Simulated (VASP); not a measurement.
# Si2N2O (Sinoite) (Cmc2_1) in VASP: further runs, part 3 of 3

VASP 6.6.1. Earlier steps stand in the parts before.

## (5) Single point, PBEsol

INCAR reads:

```
PREC = Normal
ENCUT = 450
EDIFF = 1E-7
ISMEAR = 0
SIGMA = 0.05
LREAL = False
LASPH = True
NELM = 100
ALGO = Normal
ISIF = 2
LWAVE = False
LCHARG = False
GGA = PS
ADDGRID = False
```

KPOINTS reads:

```
Automatic mesh
0
Gamma
  3 3 3
```

POSCAR reads:

```
Si2N2O
1.0
    4.4345000000     -2.7465000000      0.0000000000
    4.4345000000      2.7465000000      0.0000000000
    0.0000000000      0.0000000000      4.8490000000
Si O N
4 2 4
Direct
    0.0327150000      0.3132170000      0.2437050000
    0.9546230000      0.6717950000      0.7300690000
    0.6838960000      0.9511570000      0.2380280000
    0.3355470000      0.0096600000      0.7458680000
    0.7771300000      0.2224410000      0.2793410000
    0.2073350000      0.7847830000      0.7801690000
    0.1029240000      0.3148440000      0.9005620000
    0.9145430000      0.6550820000      0.3864080000
    0.6521980000      0.9094290000      0.8792720000
    0.3567230000      0.0732840000      0.3779720000
```

Potentials or basis: VASP PAW PBE potentials, release 64 (Si, O, N).

On the command line:

```bash
> cat potpaw_PBE.64/Si/POTCAR potpaw_PBE.64/O/POTCAR potpaw_PBE.64/N/POTCAR > POTCAR
> mpirun -np 1 vasp_std > vasp.out
```

OUTCAR:

```text
PREC = Normal
   ENCUT = 450
   EDIFF = 1E-7
   ISMEAR = 0
   LREAL = False
   LASPH = True
   NELM = 100
   ISIF = 2
   GGA = PS

 Found     14 irreducible k-points:

 Following reciprocal coordinates:
            Coordinates               Weight
  0.000000  0.000000  0.000000      1.000000
  0.333333 -0.000000  0.000000      2.000000
  0.000000 -0.333333  0.000000      2.000000
  0.333333  0.333333  0.000000      2.000000
 -0.333333  0.333333  0.000000      2.000000
  0.000000  0.000000  0.333333      2.000000
   k-points           NKPTS =     14   k-points in BZ     NKDIM =     14   number of bands    NBANDS=     30
   number of dos      NEDOS =    301   number of ions     NIONS =     10
   total plane-waves  NPLWV =  21952
   dimension x,y,z NGX =    28 NGY =   28 NGZ =   28
   dimension x,y,z NGXF=    56 NGYF=   56 NGZF=   56
   ions per type =               4   2   4
   NGX,Y,Z   is equivalent  to a cutoff of   8.92,  8.92,  9.60 a.u.
   NGXF,Y,Z  is equivalent  to a cutoff of  17.85, 17.85, 19.20 a.u.
 SYSTEM =  unknown system
   PREC   = normal    normal or accurate (medium, high low for compatibility)
   ISTART =      0    job   : 0-new  1-cont  2-samecut
   ICHARG =      2    charge: 1-file 2-atom 10-const
   ISPIN  =      1    spin polarized calculation?
   LNONCOLLINEAR =      F non collinear calculations
   LSORBIT =      F    spin-orbit coupling
   LASPH  =      T    aspherical Exc in radial PAW
   ENCUT  =  450.0 eV  33.07 Ry    5.75 a.u.   9.02  9.02  8.39*2*pi/ulx,y,z
   NELM   =    100;   NELMIN=  2; NELMDL= -5     # of ELM steps
   EDIFF  = 0.1E-06   stopping-criterion for ELM
   LREAL  =      F    real-space projection
   EDIFFG = 0.1E-05   stopping-criterion for IOM
   NSW    =      0    number of steps for IOM
   IBRION =     -1    ionic relax: 0-MD 1-quasi-New 2-CG
   NFREE  =      0    steps in history (QN), initial steepest desc. (CG)
   ISIF   =      2    stress and relaxation
   ISYM   =      2    0-nonsym 1-usesym 2-fastsym
   POTIM  = 0.5000    time-step for ionic-motion
   TEBEG  =    0.0;   TEEND  =   0.0 temperature during run
   PSTRESS=    0.0 pullay stress
   NELECT =      48.0000    total number of electrons
   NUPDOWN=      -1.0000    fix difference up-down
[... 18 lines left out ...]
 non-spin polarized calculation
 Gauss-broadening in eV      SIGMA  =   0.05
  energy-cutoff  :      450.00
  volume of cell :      118.12
 maximum number of plane-waves:      2581
   NGX = 19   NGY = 19   NGZ = 17

 number of electron      47.9999996 magnetization

 Free energy of the ion-electron system (eV)
  ---------------------------------------------------
  ext. energy  EPLUGINS =         0.00000000
  ---------------------------------------------------
  free energy    TOTEN  =       -84.13991487 eV

  energy without entropy =      -84.13991487  energy(sigma->0) =      -84.13991487

 E-fermi :   4.2664     XC(G=0): -10.0184

 val. band max:        3.9651368349   @ k =   0.0000   0.0000   0.3333
 cond. band min:       8.9321794410   @ k =   0.0000   0.0000   0.0000
 fundamental gap:      4.9670426061
 Fermi energy:         4.2664277819

 k-point     1 :       0.0000    0.0000    0.0000
  band No.  band energies     occupation
      1     -15.1364      2.00000
      2     -14.5239      2.00000
      3     -12.3812      2.00000
      4     -10.9173      2.00000
      5     -10.5226      2.00000
      6      -9.9080      2.00000
[... 187 lines left out ...]
     29      11.0389      0.00000
     30      11.2672      0.00000

 [... further k-points ...]

------------------------ aborting loop because EDIFF is reached ----------------------------------------

  FORCE on cell =-STRESS in cart. coord.  units (eV):
  Direction    XX          YY          ZZ          XY          YZ          ZX
  --------------------------------------------------------------------------------------
  -------------------------------------------------------------------------------------
  Total       -0.1328449      6.1508738      2.0106949     -3.9006626      0.2860847      0.7523892
  in kB       -1.8019761     83.4335946     27.2740934    -52.9105799      3.8805986     10.2057911
  external PRESSURE =      36.3019040 kB  Pullay stress =       0.0000000 kB

 VOLUME and BASIS-vectors are now :
 -----------------------------------------------------------------------------
  energy-cutoff  :      450.00
  volume of cell :      118.12
      direct lattice vectors                 reciprocal lattice vectors
     4.434500000 -2.746500000  0.000000000     0.112752283 -0.182049882  0.000000000
     4.434500000  2.746500000  0.000000000     0.112752283  0.182049882  0.000000000
     0.000000000  0.000000000  4.849000000     0.000000000  0.000000000  0.206228088

 POSITION                                       TOTAL-FORCE (eV/Angst)
 -----------------------------------------------------------------------------------
      1.53404      0.77040      1.18173         0.288469     -0.484010     -0.680972
      7.21235     -0.77679      3.54010         1.387460     -3.446910      1.531790
      7.25064      0.73403      1.15420         2.246252      2.736030     -1.739600
      1.53082     -0.89505      3.61671        -0.870760      1.997844     -2.842012
      4.43260     -1.52345      1.35452        -1.697482     -0.595707      0.408931
      4.39955      1.58596      3.78304        -2.133651     -0.269486      0.149581
      1.85259      0.58204      4.36683         1.767359      3.135653     -1.589580
      6.96050     -0.71261      1.87369        -0.996082     -2.039723      0.061164
      6.92503      0.70648      4.26359         1.145898     -2.006527      2.234497
      1.90687     -0.77847      1.83279        -1.137462      0.972836      2.466203
 -----------------------------------------------------------------------------------
    total drift:                                0.000502      0.000294      0.000525

  FREE ENERGIE OF THE ION-ELECTRON SYSTEM (eV)
  ---------------------------------------------------
  free  energy   TOTEN  =       -84.1399148682 eV

  energy  without entropy=      -84.1399148682  energy(sigma->0) =      -84.13991487
```

It took 15 s on 1 thread of Intel Xeon 6975P-C (Granite Rapids), shared host; peak memory 0.17 GiB.

These settings aren't checked as converged: the numbers below hold their error.

What came out:

* Free energy: -84.1399 eV
* Largest force: 4.019 eV/Å
* Band gap on the k mesh: 4.97 eV, indirect (least direct gap 4.99 eV)

Caveat: the k mesh is coarse (spacing up to 0.45 Å⁻¹), so the values aren't converged; the cutoff is under 1.25 times the usual one of these potentials, so pressure, stress and relaxed cells hold a basis-set (Pulay) error; the PAW data sets were made with another functional, which shifts forces and pressure a little; an odd mesh through Γ misses points on the zone boundary, where band edges often lie.

## (6) Single point, PBEsol

Changes to INCAR since step 5:

```diff
@@ -1,4 +1,4 @@
-PREC = Normal
+PREC = Accurate
 ENCUT = 450
-EDIFF = 1E-7
+EDIFF = 0.01
 ISMEAR = 0
```

KPOINTS is that of step 5.

POSCAR is that of step 5.

Potentials or basis: VASP PAW PBE potentials, release 64 (Si, O, N).

On the command line:

```bash
> cat potpaw_PBE.64/Si/POTCAR potpaw_PBE.64/O/POTCAR potpaw_PBE.64/N/POTCAR > POTCAR
> mpirun -np 1 vasp_std > vasp.out
```

OUTCAR:

```text
PREC = Accurate
   ENCUT = 450
   EDIFF = 0.01
   ISMEAR = 0
   LREAL = False
   LASPH = True
   NELM = 100
   ISIF = 2
   GGA = PS

 Found     14 irreducible k-points:

 Following reciprocal coordinates:
            Coordinates               Weight
  0.000000  0.000000  0.000000      1.000000
  0.333333 -0.000000  0.000000      2.000000
  0.000000 -0.333333  0.000000      2.000000
  0.333333  0.333333  0.000000      2.000000
[... 282 lines left out ...]
  Total        0.2046871      6.3127758      2.1422469     -3.9119665      0.2905108      0.7632726
  in kB        2.7764803     85.6297166     29.0585318    -53.0639118      3.9406367     10.3534198
  external PRESSURE =      39.1549096 kB  Pullay stress =       0.0000000 kB

 VOLUME and BASIS-vectors are now :
 -----------------------------------------------------------------------------
  energy-cutoff  :      450.00
  volume of cell :      118.12
      direct lattice vectors                 reciprocal lattice vectors
     4.434500000 -2.746500000  0.000000000     0.112752283 -0.182049882  0.000000000
     4.434500000  2.746500000  0.000000000     0.112752283  0.182049882  0.000000000
     0.000000000  0.000000000  4.849000000     0.000000000  0.000000000  0.206228088

 POSITION                                       TOTAL-FORCE (eV/Angst)
 -----------------------------------------------------------------------------------
      1.53404      0.77040      1.18173         0.276783     -0.489060     -0.684459
      7.21235     -0.77679      3.54010         1.397747     -3.446067      1.532348
      7.25064      0.73403      1.15420         2.250896      2.741657     -1.739385
      1.53082     -0.89505      3.61671        -0.878650      1.998464     -2.838525
      4.43260     -1.52345      1.35452        -1.699456     -0.626686      0.395513
      4.39955      1.58596      3.78304        -2.141342     -0.241716      0.140675
      1.85259      0.58204      4.36683         1.775589      3.124408     -1.586733
      6.96050     -0.71261      1.87369        -0.997733     -2.039195      0.059300
      6.92503      0.70648      4.26359         1.145529     -2.003879      2.248216
      1.90687     -0.77847      1.83279        -1.129363      0.982074      2.473050
 -----------------------------------------------------------------------------------
    total drift:                                0.029266      0.008075      0.000462

  FREE ENERGIE OF THE ION-ELECTRON SYSTEM (eV)
  ---------------------------------------------------
  free  energy   TOTEN  =       -84.1364428978 eV

  energy  without entropy=      -84.1364428978  energy(sigma->0) =      -84.13644290
```

It took 12 s on 1 thread of Intel Xeon 6975P-C (Granite Rapids), shared host; peak memory 0.2 GiB.

These settings aren't checked as converged: the numbers below hold their error.

What came out:

```yaml
Free_energy: -84.1364 eV
Largest_force: 4.022 eV/Å
Band_gap_on_the_k_mesh: 4.94 eV, indirect (least direct gap 4.97 eV)
```

Caveat: the k mesh is coarse (spacing up to 0.45 Å⁻¹), so the values aren't converged; the cutoff is under 1.25 times the usual one of these potentials, so pressure, stress and relaxed cells hold a basis-set (Pulay) error; the PAW data sets were made with another functional, which shifts forces and pressure a little; an odd mesh through Γ misses points on the zone boundary, where band edges often lie.

## (7) The reference run

An earlier run on the cell as given: functional PBE; potentials or basis VASP PAW PBE potentials, release 64 (Si, O, N); cutoff 520 eV; k mesh 6 × 6 × 6; occupations fermi-dirac, width 0.05 eV; no spin polarisation.

- Pressure: 6.2 GPa
- Largest force: 2.204 eV/Å
- Band gap on the k mesh: 5.21 eV, direct
